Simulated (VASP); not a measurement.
# LiBr: on-the-fly training of a machine-learned force field

LiBr, Fm-3m (no. 225), 64 atoms in the cell. PBEsol, machine-learned force field (on-the-fly training); PAW potentials Br, Li (PBE set).

Atoms in the training cell: 64; Temperature the field is meant for (K): 300; Ensemble of the training: NpT, Langevin, temperature ramp.

## Input

INCAR:
```
SYSTEM = LiBr
PREC = Normal
ENCUT = 280
EDIFF = 1E-6
ISMEAR = 0
SIGMA = 0.05
ALGO = Normal
LREAL = Auto
LASPH = .TRUE.
NELM = 80
NELMIN = 4
LWAVE = .FALSE.
LCHARG = .FALSE.
GGA = PS
NCORE = 4
IBRION = 0
NSW = 6000
POTIM = 1.5
TEBEG = 90
TEEND = 390
ISYM = 0
MDALGO = 3
LANGEVIN_GAMMA = 10 10
ISIF = 3
RANDOM_SEED = 380788 0 0
LANGEVIN_GAMMA_L = 5
PMASS = 100
ML_LMLFF = .TRUE.
ML_MODE = train
NWRITE = 0
ML_MCONF = 600
ML_MB = 1200
```

KPOINTS:
```
k-points
0
Gamma
  1 1 1
```

POSCAR:
```
LiBr
1.0
   11.002600000000      0.000000000000      0.000000000000
    0.000000000000     11.002600000000      0.000000000000
    0.000000000000      0.000000000000     11.002600000000
Br Li
32 32
Direct
    0.745626862240      0.242777930695      0.248645620369
    0.002292795729      0.506195153141      0.250598257136
   -0.003013727595      0.245720391424      0.504083102743
    0.258914891260      0.251487478101      0.243274342443
    0.494774334037      0.508725314502      0.251106369988
    0.740554224406      0.749543583192      0.243656630396
   -0.003431669391     -0.002661220929      0.246110119217
    0.503017714742      0.249655976013      0.496785680159
    0.752233860142      0.504525413850      0.491040172115
   -0.001400015231      0.744651733103      0.499055740144
    0.742968468834      0.250112830026      0.749793399336
   -0.001659631820      0.494285387971      0.747839472504
   -0.005951296430      0.242609699092      0.001225814257
    0.243950430237      0.756381924824      0.253907736294
    0.489105393130      0.001483988527      0.243992056636
    0.250180269501      0.500237936447      0.489156582327
    0.498727087104      0.748605111348      0.505246035656
    0.743557267512      0.004024731779      0.494007019633
    0.248193385785      0.245416684229      0.757900303322
    0.503098611782      0.513260861085      0.753500534669
    0.754607962120      0.754584459362      0.746691991697
   -0.000381883082      0.007364016875      0.747837506961
    0.501029572272      0.249884263026      0.003322213801
    0.748010059030      0.499169131539      0.001321768102
    0.000561811600      0.745283081746      0.004884934706
    0.242919048907     -0.006549991177      0.493006243280
    0.255273147868      0.748033510067      0.744704689554
    0.493804983945      0.002296536114      0.744247683297
    0.243063031228      0.503348261661     -0.006525954196
    0.498241662058      0.749963127586     -0.002428527986
    0.749705011752      0.007300675290     -0.002818756399
    0.243132675047     -0.010016245461     -0.001116642158
    0.498079052167      0.001445608712     -0.002531644838
    0.747389861689      0.246066480207     -0.002834383359
    0.750873757328     -0.002074160983      0.250547735187
    0.010367661462      0.002612754172     -0.008594822199
    0.259453381486      0.251896699162     -0.005133768126
    0.504946370627      0.500096280575     -0.003354944466
    0.746545313333      0.744582561630      0.000262405162
    0.255828531586     -0.001772592472      0.252294861897
    0.510228379040      0.243376525732      0.251404335288
    0.748328920836      0.494223604785      0.244405792089
    0.499916646194      0.002365968469      0.497101104353
    0.750296605590      0.253938389041      0.501617224548
    0.754737081361      0.002516108601      0.752661220124
    0.009961104093      0.503398316073      0.000706039294
    0.253871505663      0.744987782839     -0.001841590819
    0.004325636781      0.253439841674      0.258443613460
    0.250057112113      0.492025551467      0.260618836989
    0.505959824826      0.744226433205      0.257502719375
    0.000176700773     -0.009891818860      0.497707702244
    0.247224816858      0.258675303076      0.495680646236
    0.498616959589      0.498490752330      0.497933364316
    0.745015319682      0.751194737111      0.505872091941
    0.253402710184     -0.005057890586      0.743729759745
    0.500648793305      0.246146837128      0.746563545077
    0.740840194615      0.510636531016      0.754998559354
   -0.005310966491      0.754952703543      0.257320926540
   -0.013030847343      0.497006463278      0.497884282525
    0.253535097906      0.749337617896      0.498743398819
   -0.000318314157      0.260106660468      0.761778927543
    0.247137986819      0.494948953920      0.764683182961
    0.494657201208      0.746873091717      0.750199488354
    0.002635265723      0.755611594802      0.752132099077
```

Commands:
```
cat potpaw_PBE.64/Br/POTCAR potpaw_PBE.64/Li/POTCAR > POTCAR
# POSCAR: the crystal's sites, moved at random by about 0.06 A along each axis
mpirun -np 8 vasp_gam > vasp.out
cp ML_ABN ../ML_AB.train
cp ML_FFN ../ML_FF.train
```

## Result

- MD steps with a DFT calculation: 254
- MD steps: 6000
- Force error on the training data while learning (meV/Å): 3.6
- Energy error on the training data while learning (meV/atom): 0.049
- Last threshold of the force error (eV/Å): 0.0024

Errors on the training data as learning went on:

| MD step | Energy (meV/atom) | Forces (meV/Å) | Stress (kbar) |
|---|---|---|---|
| 1 | 0.752 | 2.7 | 29.64 |
| 100 | 0.008 | 2.4 | 0.06 |
| 862 | 0.016 | 2.5 | 0.06 |
| 1976 | 0.025 | 2.5 | 0.06 |
| 2210 | 0.028 | 2.6 | 0.05 |
| 2568 | 0.032 | 2.8 | 0.06 |
| 2933 | 0.029 | 2.9 | 0.05 |
| 3423 | 0.036 | 3.1 | 0.05 |
| 3532 | 0.040 | 3.1 | 0.05 |
| 4317 | 0.041 | 3.2 | 0.06 |
| 4925 | 0.043 | 3.3 | 0.06 |
| 5414 | 0.046 | 3.5 | 0.06 |
| 5748 | 0.047 | 3.6 | 0.06 |
| 6000 | 0.049 | 3.6 | 0.06 |

DFT calculations in each fifth of the run: 42, 44, 69, 32, 67.

ML_LOGFILE:
```
ML_LOGFILE 0.2.5

* MEMORY INFORMATION ********************

Estimated memory consumption for ML force field generation (MB):

Persistent allocations for force field  :    402.4
|
|-- CMAT for basis  :     30.6
|-- SINV for basis  :      7.6
|-- FMAT for basis  :    336.3
|-- DESC for basis  :      3.3
|-- DESC product matrix  :      3.9

Persistent allocations for ab initio data     :      3.3
|
|-- Ab initio data  :      3.1
|-- Ab initio data (new)  :      0.1

Temporary allocations for sparsification  :    170.2
|
|-- SVD matrices  :    170.1

Other temporary allocations  :     23.1
|
|-- Descriptors  :      4.4
|-- Regression  :     13.5
|-- Prediction  :      5.2

Total memory consumption  :    606.3

********************

* MACHINE LEARNING SETTINGS ********************

General settings
------------------------------------------------------------
Machine learning operation mode in strings (supertag)  :         train (I) ML_MODE
Machine learning operation mode  :             0     ML_ISTART
Machine learning force field type  :        kernel     ML_TYPE
Controls the verbosity of the output at each MD step when machine learning is used  :             1     ML_OUTPUT_MODE
[... 400 lines left out ...]

Program part                                         system clock (sec)       cpu time (sec)
---------------------------------------------------|--------------------|-------------------
Setup (file I/O, parameters,...)                   |              0.322 |              0.309
Descriptor and design matrix                       |             91.932 |             91.264
Sparsification of configurations                   |             11.129 |             11.069
Regression                                         |             23.312 |             23.191
Prediction                                         |            265.407 |            264.012
---------------------------------------------------|--------------------|-------------------
TOTAL                                              |            392.102 |            389.845

********************
```

Limits: These errors are on the data that the field was fitted to, not on fresh structures.

VASP 6.6.1 took 2273 s on 8 cores (AMD EPYC 9R45 (Zen 5)), a shared host.
